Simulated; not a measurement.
**AlN with Sb replacing Al — gradients around a point defect**

Defect: Sb replacing Al, neutral cell, 32 atoms; a supercell of AlN (wurtzite type, P6_3mc) built from a structure deposited in the COD, with the ions relaxed around the defect (PBE).

```xyz
32
Lattice="6.2260 0.0000 0.0000 -3.1130 5.3919 0.0000 0.0000 0.0000 9.9620" Properties=species:S:1:pos:R:3 pbc="T T T"
Sb    0.0000    1.7973    0.0843
Al    0.0000    1.7973    4.7401
Al   -1.5479    4.4982   -0.0399
Al   -1.5740    4.4831    5.0045
Al    3.1130    1.7874   -0.0399
Al    3.1130    1.8175    5.0045
Al    1.5479    4.4982   -0.0399
Al    1.5740    4.4831    5.0045
Al    1.5952    0.8763    2.6078
Al    1.5525    0.9009    7.3082
Al    0.0000    3.6393    2.6078
Al    0.0000    3.5900    7.3082
Al    4.6308    0.8763    2.6078
Al    4.6735    0.9009    7.3082
Al    3.1130    3.5946    2.4499
Al    3.1130    3.5946    7.4736
N     0.0000    1.7973    2.6494
N     0.0000    1.7973    6.7795
N    -1.5394    4.5031    1.8675
N    -1.5890    4.4745    6.8688
N     3.1130    1.7776    1.8675
N     3.1130    1.8348    6.8688
N     1.5394    4.5031    1.8675
N     1.5890    4.4745    6.8688
N     1.6308    0.8557    4.4888
N     1.6491    0.8452    9.2031
N     0.0000    3.6804    4.4888
N     0.0000    3.7016    9.2031
N     4.5952    0.8557    4.4888
N     4.5769    0.8452    9.2031
N     3.1130    3.5946    4.3413
N     3.1130    3.5946    9.3837
```

Atom numbers follow the list; atoms alike are taken as one site, whose name carries the number of the first.

The defect sits at fractional position (0.1667, 0.3333, 0.0085).

The numbers come from a DFT calculation (PBE, plane waves and PAW, scalar-relativistic, 420 eV cutoff, Γ-centred 4×4×2 k-points, Fermi–Dirac smearing 0.01 eV).

Conventions: |V_zz| ≥ |V_yy| ≥ |V_xx|, η = (V_xx − V_yy)/V_zz, C_Q = eQV_zz/h.

Moments used: Q(121Sb) = -543.0 mb; Q(14N) = 20.44 mb; Q(27Al) = 146.6 mb.

The last gradient column comes from a run on the pure host: its own cell of 4 atoms at the same lattice, PBE, 12×12×7 k-points, ions relaxed with PBE. Small differences can come from the two k-meshes. Its pressure is 4 GPa.

(1) List the sites by distance from the defect with their parameters.

Answers

(1) The run is not spin-polarised.

```tsv
site	atoms alike	distance (Å)	to the next image (Å)	V_zz (10²¹ V/m²)	η	C_Q (MHz)	V_zz (η) in the pure host
Sb	1	0.00	6.23	-15.96	0.00	210	Al 0.48 (0.00)
N26	3	2.08	4.75	2.47	0.23	1.22	-0.017 (0.00)
N17	1	2.57	6.73	-3.33	0.00	-1.64	-0.017 (0.00)
Al3	3	3.12	3.12	-0.79	0.14	-2.80	0.48 (0.00)
Al9	3	3.12	5.35	-1.73	0.20	-6.13	0.48 (0.00)
N18	1	3.27	6.70	0.17	0.00	0.082	-0.017 (0.00)
Al10	3	3.27	5.49	2.04	0.07	7.24	0.48 (0.00)
N19	3	3.59	3.59	-0.51	0.04	-0.253	-0.017 (0.00)
N32	1	3.66	3.66	-0.47	0.00	-0.230	-0.017 (0.00)
Al15	1	4.30	4.30	0.100	0.00	0.354	0.48 (0.00)
Al16	1	4.42	4.42	0.98	0.00	3.48	0.48 (0.00)
N20	3	4.45	4.45	-0.64	0.28	-0.316	-0.017 (0.00)
N31	1	5.57	5.57	-0.057	0.00	-0.028	-0.017 (0.00)
Al4	3	5.82	5.82	0.56	0.09	1.99	0.48 (0.00)
```

The nearest sites are listed, then the nearest (where missing) and the farthest of each element: 14 of 16 sites, with |V_zz| up to 1.78 on the others.

Against the pure host, among the host's own atoms, the gradient tensor moves most on N17 at 2.57 Å, by 3.31 along its most changed direction (V_zz from -0.017 to -3.33); on Al4, the farthest listed (5.82 Å), it moves by 0.30. On Al3 and Al9 the largest value lies along another axis than in the host, so the two V_zz can't be compared directly.

The impurity has 3 N at 2.08 Å; also 1 N at 2.57 Å.

The defect repeats with the cell of 32 atoms, so it feels its images. Al3, N19, N32, Al15, Al16, N20 and N31 and others lie about as near to a second image as to the first, so V_zz and η there (zeros too) aren't those beside a lone defect. The relaxation keeps the site symmetry 3m of the start, so the impurity can move only along its axis; a start off the site could end lower. Without spin–orbit coupling (the program notes it for Sb) the gradients can shift by some per cent, and by up to a factor of two, as the program warns. With these PAW files V_zz is typically within 2 to 3 % of all-electron values, but misses above 10 % occur on Sb. The cell keeps the host's lattice, and with the defect in it the PBE pressure is 11 GPa.

The relaxation (11 steps) took 2 min of wall time (2 min of CPU time) and 0.82 GiB at its peak, on 1 thread of Intel Xeon 6975P-C (Granite Rapids) (x86_64; 16 cores open to the job, memory cap 3.0 GiB, no GPU), a shared host with a load of 0.5 a core.
